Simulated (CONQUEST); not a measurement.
# GaSb (F-43m) in CONQUEST: further runs

One crystal, GaSb, is run at these levels: PBE, PW91, PBE+D2; tasks: single point, relaxation of cell and atoms.

Everything below comes from runs of CONQUEST 1.3. Logs are shortened: lines on timing, memory, paths and dates and some standing lists are left out, and cuts for length are marked.

### Step 1. The structure

The structure is cubic, space group F-43m (No. 216). The conventional cell has a = 6.118 Å, b = 6.118 Å, c = 6.118 Å, α = 90.00°, β = 90.00°, γ = 90.00°. Sb (site symmetry -43m) is surrounded by 4 Ga at 2.65 Å. Ga (site symmetry -43m) is surrounded by 4 Sb at 2.65 Å.

### Step 2. Single point, PBE, collinear spin, antiferromagnetic start

Contents of Conquest_input:

```
IO.Title GaSb
IO.Coordinates coords.dat
IO.FractionalAtomicCoords T
IO.Iprint 2
IO.Iprint_init 1
General.NumberOfSpecies 3
General.PseudopotentialType hamann
AtomMove.TypeOfRun static
AtomMove.FullStress T
Grid.GridCutoff 80
DM.SolutionMethod diagon
Diag.MPMesh T
Diag.GammaCentred T
Diag.MPMeshX 3
Diag.MPMeshY 3
Diag.MPMeshZ 2
Diag.kT 0.00367493
minE.SCTolerance 1e-8
SC.MaxIters 100
IO.AtomChargeOutput T
Spin.SpinPolarised T
Spin.FixSpin F
SC.LinearMixingFactor 0.1
SC.MaxPulay 8
General.NeutralAtomProjector T
IO.DumpChargeDensity T
IO.DumpTotPot T
%block ChemicalSpeciesLabel
1 121.750 Sb_1
2 121.750 Sb_2
3 69.720 Ga
%endblock
%block Sb_1
Atom.SpinNeUp 7.7500
Atom.SpinNeDn 7.2500
%endblock
%block Sb_2
Atom.SpinNeUp 7.2500
Atom.SpinNeDn 7.7500
%endblock
%block Ga
Atom.SpinNeUp 6.5000
Atom.SpinNeDn 6.5000
%endblock
```

Contents of coords.dat:

```
    8.1751050458     0.0000000000     0.0000000000
    0.0000000000     8.1751050458     0.0000000000
    0.0000000000     0.0000000000    11.5613444305
4
  0.0000000000   0.5000000000   0.2500000000 1 T T T
  0.5000000000   0.0000000000   0.7500000000 2 T T T
  0.0000000000   0.0000000000   0.0000000000 3 T T T
  0.5000000000   0.5000000000   0.5000000000 3 T T T
```

Potentials or basis: PseudoDojo NC PBE, SZP, grid cutoff 80 Ha.

On the command line:

```console
Conquest
```

Output:

```text
Simulation cell dimensions:     8.1751 a0 x     8.1751 a0 x    11.5613 a0

      Atomic coordinates (a0)
         Atom         X         Y         Z  Species
            1    0.0000    4.0876    2.8903        1
            2    4.0876    0.0000    8.6710        2
            3    0.0000    0.0000    0.0000        3
            4    4.0876    4.0876    5.7807        3

         Monkhorst-Pack mesh:   3 x   3 x   2 gamma-centred
        This calculation includes non-local pseudopotentials,
         with a maximum core radius of      8.05697590

    Job title: GaSb
    Job to be run: static calculation

    Ground state search:
      Support functions represented with PAO basis
      1:1 PAO to SF mapping
      Spin-polarised electrons; population difference free
      Solving for the K matrix using diagonalisation
      Using Fermi-Dirac smearing

    Integration grid size:     36 x   36 x   48

    Integration grid spacing:  0.227 a0 x 0.227 a0 x 0.241 a0

    Number of species:  3
    --------------------------------------------------------
    |   #  mass (au)  Charge (e)  SF Rad (a0)  NSF  Label  |
    --------------------------------------------------------
    |   1    121.750      15.000        7.708   14  Sb_1   |
    |   2    121.750      15.000        7.708   14  Sb_2   |
    |   3     69.720      13.000        8.430   14  Ga     |
    --------------------------------------------------------
          SCF tolerance:                 0.00000001
          SCF iterations:               100

    The functional used will be GGA PBE96

           radial cut-off to be used is taken to be max PAO cut-off radius for this species:    7.435009

           greatest ang. mom. for making density from PAOs:  2

           radial cut-off to be used is taken to be max PAO cut-off radius for this species:    7.435009

           greatest ang. mom. for making density from PAOs:  2

           radial cut-off to be used is taken to be max PAO cut-off radius for this species:    8.056976

           greatest ang. mom. for making density from PAOs:  2
    Minimum blocs/proc is      972. Maximum blocs/proc is      972
    set_atom_dens: In set_atomic_density, electrons (spin=1):      28.000000000000
    set_atom_dens: In set_atomic_density, electrons (spin=2):      28.000000000000
 matrix_size & matrix_size_padH =           56          56

    Screened ion int: energy:    -258.811641241152 Ha

    new_SC_potl: Starting.  Tolerance:  0.10000E-07

    PulayMixSC: Starting Pulay mixing, A_up =  0.100 A_dn =  0.100
    PulayMixSC: Spin populations are to be relaxed.
          Harris-Foulkes Energy            :      -334.786805662597317 Ha
          GroundState Energy (E-(1/2)TS)   :      -334.787046539392350 Ha
          Free Energy (E-TS)               :      -334.787287416187326 Ha
          DFT Total Energy                 :      -334.768499015383043 Ha
          Total number of electrons        :        55.999999999999503
          Number of electrons spin up      :        27.999999999999506
          Number of electrons spin down    :        28.000000000000000
          Spin polarisation (NeUP - NeDN)  :        -0.000000000000494
    PulayMixSC: Pulay iteration     1 residual:              0.22519E-02
          Harris-Foulkes Energy            :      -334.783481011319168 Ha
          GroundState Energy (E-(1/2)TS)   :      -334.783746065352261 Ha
          Free Energy (E-TS)               :      -334.784011119385355 Ha
          DFT Total Energy                 :      -334.771011108326149 Ha
          Total number of electrons        :        56.000003962639433
          Number of electrons spin up      :        28.000001981319983
          Number of electrons spin down    :        28.000001981319450
          Spin polarisation (NeUP - NeDN)  :         0.000000000000533
    PulayMixSC: Pulay iteration     2 residual:              0.19945E-02
          Harris-Foulkes Energy            :      -334.777193763286675 Ha
          GroundState Energy (E-(1/2)TS)   :      -334.777619304228892 Ha
          Free Energy (E-TS)               :      -334.778044845171110 Ha
          DFT Total Energy                 :      -334.775121943461727 Ha
          Total number of electrons        :        56.000033383642617
          Number of electrons spin up      :        28.000016691821351
          Number of electrons spin down    :        28.000016691821262
          Spin polarisation (NeUP - NeDN)  :         0.000000000000089
    PulayMixSC: Pulay iteration     3 residual:              0.48095E-03
          Harris-Foulkes Energy            :      -334.776484181126420 Ha
          GroundState Energy (E-(1/2)TS)   :      -334.776870745024155 Ha
          Free Energy (E-TS)               :      -334.777257308921946 Ha
          DFT Total Energy                 :      -334.776221321872754 Ha
          Total number of electrons        :        56.000036773368763
          Number of electrons spin up      :        28.000018386683710
          Number of electrons spin down    :        28.000018386685053
          Spin polarisation (NeUP - NeDN)  :        -0.000000000001343
    PulayMixSC: Pulay iteration     4 residual:              0.16925E-03
          Harris-Foulkes Energy            :      -334.776415819590852 Ha
          GroundState Energy (E-(1/2)TS)   :      -334.776790933158338 Ha
          Free Energy (E-TS)               :      -334.777166046725824 Ha
          DFT Total Energy                 :      -334.776287087968512 Ha
          Total number of electrons        :        56.000036362463632
          Number of electrons spin up      :        28.000018181231777
          Number of electrons spin down    :        28.000018181231852
          Spin polarisation (NeUP - NeDN)  :        -0.000000000000075
    PulayMixSC: Pulay iteration     5 residual:              0.12126E-03
          Harris-Foulkes Energy            :      -334.776334857798247 Ha
          GroundState Energy (E-(1/2)TS)   :      -334.776705577193013 Ha
          Free Energy (E-TS)               :      -334.777076296587779 Ha
          DFT Total Energy                 :      -334.776335206940303 Ha
          Total number of electrons        :        56.000035859702749
          Number of electrons spin up      :        28.000017929851172
          Number of electrons spin down    :        28.000017929851580
          Spin polarisation (NeUP - NeDN)  :        -0.000000000000409
    PulayMixSC: Pulay iteration     6 residual:              0.89173E-05
          Harris-Foulkes Energy            :      -334.776332364670395 Ha
          GroundState Energy (E-(1/2)TS)   :      -334.776705106083739 Ha
          Free Energy (E-TS)               :      -334.777077847497026 Ha
          DFT Total Energy                 :      -334.776330561855389 Ha
          Total number of electrons        :        56.000036209901609
          Number of electrons spin up      :        28.000018104950485
          Number of electrons spin down    :        28.000018104951128
          Spin polarisation (NeUP - NeDN)  :        -0.000000000000643
    PulayMixSC: Pulay iteration     7 residual:              0.12093E-04
          Harris-Foulkes Energy            :      -334.776334920081752 Ha
          GroundState Energy (E-(1/2)TS)   :      -334.776705898878447 Ha
          Free Energy (E-TS)               :      -334.777076877675199 Ha
          DFT Total Energy                 :      -334.776334905439626 Ha
          Total number of electrons        :        56.000036235524107
          Number of electrons spin up      :        28.000018117762192
          Number of electrons spin down    :        28.000018117761911
          Spin polarisation (NeUP - NeDN)  :         0.000000000000281
    PulayMixSC: Pulay iteration     8 residual:              0.16249E-05
          Harris-Foulkes Energy            :      -334.776334632626231 Ha
          GroundState Energy (E-(1/2)TS)   :      -334.776705747301094 Ha
          Free Energy (E-TS)               :      -334.777076861975900 Ha
          DFT Total Energy                 :      -334.776334630696283 Ha
          Total number of electrons        :        56.000036313316059
          Number of electrons spin up      :        28.000018156658037
          Number of electrons spin down    :        28.000018156658019
          Spin polarisation (NeUP - NeDN)  :         0.000000000000018
    PulayMixSC: Pulay iteration     9 residual:              0.45259E-06
          Harris-Foulkes Energy            :      -334.776334673218003 Ha
          GroundState Energy (E-(1/2)TS)   :      -334.776705769675459 Ha
          Free Energy (E-TS)               :      -334.777076866132916 Ha
          DFT Total Energy                 :      -334.776334672668213 Ha
          Total number of electrons        :        56.000036303908367
          Number of electrons spin up      :        28.000018151954521
          Number of electrons spin down    :        28.000018151953846
          Spin polarisation (NeUP - NeDN)  :         0.000000000000675
    PulayMixSC: Pulay iteration    10 residual:              0.24369E-06
          Harris-Foulkes Energy            :      -334.776334511314474 Ha
          GroundState Energy (E-(1/2)TS)   :      -334.776705588214384 Ha
          Free Energy (E-TS)               :      -334.777076665114237 Ha
          DFT Total Energy                 :      -334.776334511314076 Ha
          Total number of electrons        :        56.000036292806755
          Number of electrons spin up      :        28.000018146403836
          Number of electrons spin down    :        28.000018146402919
          Spin polarisation (NeUP - NeDN)  :         0.000000000000917
    PulayMixSC: Pulay iteration    11 residual:              0.20778E-07
          Harris-Foulkes Energy            :      -334.776334663617661 Ha
          GroundState Energy (E-(1/2)TS)   :      -334.776705740718796 Ha
          Free Energy (E-TS)               :      -334.777076817819989 Ha
          DFT Total Energy                 :      -334.776334663613909 Ha
          Total number of electrons        :        56.000035925853652
          Number of electrons spin up      :        28.000017962926613
          Number of electrons spin down    :        28.000017962927043
          Spin polarisation (NeUP - NeDN)  :        -0.000000000000430
    PulayMixSC: Pulay iteration    12 residual:              0.11973E-07
          Harris-Foulkes Energy            :      -334.776334617630766 Ha
          GroundState Energy (E-(1/2)TS)   :      -334.776705694974339 Ha
          Free Energy (E-TS)               :      -334.777076772317969 Ha
          DFT Total Energy                 :      -334.776334617631164 Ha
          Total number of electrons        :        56.000035423904151
          Number of electrons spin up      :        28.000017711952552
          Number of electrons spin down    :        28.000017711951596
          Spin polarisation (NeUP - NeDN)  :         0.000000000000956
    PulayMixSC: Pulay iteration    13 residual:              0.14000E-08
    PulayMixSC: Reached SCF tolerance of  0.14000E-08 after     13 iterations
      | Number of electrons (u/d)=        28.000018       28.000018
      |* band energy as 2Tr[K.H] =       -45.113857344500488 Ha
      |  screened ion-ion energy =      -258.811641241152188 Ha
      |  Ha correction           =         1.789819681536803 Ha
      |  XC correction           =       -32.640655714094628 Ha
      | GS Energy as E-(1/2)TS   =      -334.776705694974339 Ha
      | Free Energy as E-TS      =      -334.777076772317969 Ha
      |* Harris-Foulkes energy   =      -334.776334617630766 Ha
      |* DFT total energy        =      -334.776334617631164 Ha
      |  estimated accuracy      =         0.000000000000398 Ha

    force: Forces on atoms (Ha/a0)
    force:  Atom   X              Y              Z
    force:     1  -0.0000000000   0.0000000000   0.0000000000
    force:     2   0.0000000000   0.0000000000  -0.0000000000
    force:     3   0.0000000000   0.0000000000  -0.0000000000
    force:     4   0.0000000000   0.0000000000  -0.0000000000

    force: Maximum force :        0.00000000(Ha/a0) on atom         3 in z direction
    force: Force Residual:        0.00000000 Ha/a0
    force: Total stress:         -7.42414417     0.00000000     0.00000000 GPa
                             0.00000000    -7.42414417     0.00000000
                             0.00000000     0.00000000    -4.77671767
    force: Average pressure:      6.54166867 GPa

    force: Finished force
    get_E_and_F: Change in energy during last step of electronic optimisation:  0.45987E-07

    BIBLIOGRAPHY: Please consider citing the following references in the conquest.bib file

    CONQUEST:         Bowler2002pt, Miyazaki2004, Nakata2020
    Basis:            Bowler2019
    DM:               Bowler:2006xr
    Pseudopotentials: Hamann2013, Bowler2019
    XC functional:    Perdew1996
```

Run time: 46 s. Hardware: 1 thread of Intel Xeon Platinum 8488C (Sapphire Rapids), shared host; peak memory 0.61 GiB.

These settings aren't checked as converged (typed here: minE.SCTolerance = 1e-8; SC.LinearMixingFactor = 0.1; General.NeutralAtomProjector = T): the numbers below hold their error.

Results:

- Free energy: -9109.7483 eV
- Pressure: 6.5 GPa
- Band gap on the k mesh: 0.24 eV
- Net moment: 0.00 μB per cell
- Mulliken charges: Sb +0.04; Ga -0.04 e

Caveat: the k mesh is coarse (spacing up to 0.51 Å⁻¹), so the values aren't converged; the atomic basis is small; Mulliken charges move with the basis; spin-orbit coupling is left out, which moves the levels of the heavy elements; an odd mesh through Γ misses points on the zone boundary, where band edges often lie; the basis of atomic orbitals isn't converged, which shifts pressures, moduli and gaps.

(Part 1 of 2 ends here.)
